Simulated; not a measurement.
## ZrSnTe (P4/nmm) under several functionals

Plane-wave DFT with scalar-relativistic PAW potentials. The same structure was relaxed (cell and atoms, symmetry kept) in separate runs at each level. Whether it is the stable form of this composition wasn't checked. No spin polarisation.

```tsv
level	cutoff (eV)	k mesh	V (Å³/atom)	a (Å)	c (Å)	B0 (GPa)
PBEsol	420	10×10×4	23.645	4.042	8.684	93
PBE+D3(BJ)	420	10×10×4	23.736	4.050	8.683	–
r2SCAN	500	10×10×4	24.551	4.093	8.794	88
```

Problem. Where does PBE (420 eV, k mesh 10×10×4) fall?

Solution. V (Å³/atom) 24.702, a (Å) 4.104, c (Å) 8.800. Its volume is the largest of the set. The usual order of volumes, PBEsol < PBE, holds here (23.645, 24.702 Å³/atom). As a rule PBEsol, built on the gradient expansion of slowly varying densities, lies between LDA and PBE; PBE's stronger gradient term for exchange weakens bonds. Adding D3 to PBE changes the volume by -3.9 %; the term is attractive, so it pulls cells in. In metals the pairwise form ignores screening by the conduction electrons and often pulls in too far. r2SCAN lies 0.6 % under PBE in volume. B0 goes from 93.3 to 87.8 GPa as the volume grows by 3.8 %; on one curve with B' = 4.6 the volume alone, B ∝ V^(−B'), would give 78.6 GPa, and the rest of the difference is the functional's own stiffness.

Run times: 12 of the runs behind this (inputs of 6 atoms) needed 17 s to 2.6 min of wall time each (median 67 s), on 1 to 2 threads of Arm Neoverse V1 or Intel Xeon 6975P-C (Granite Rapids). The hosts were shared with other jobs. The program was a development build.
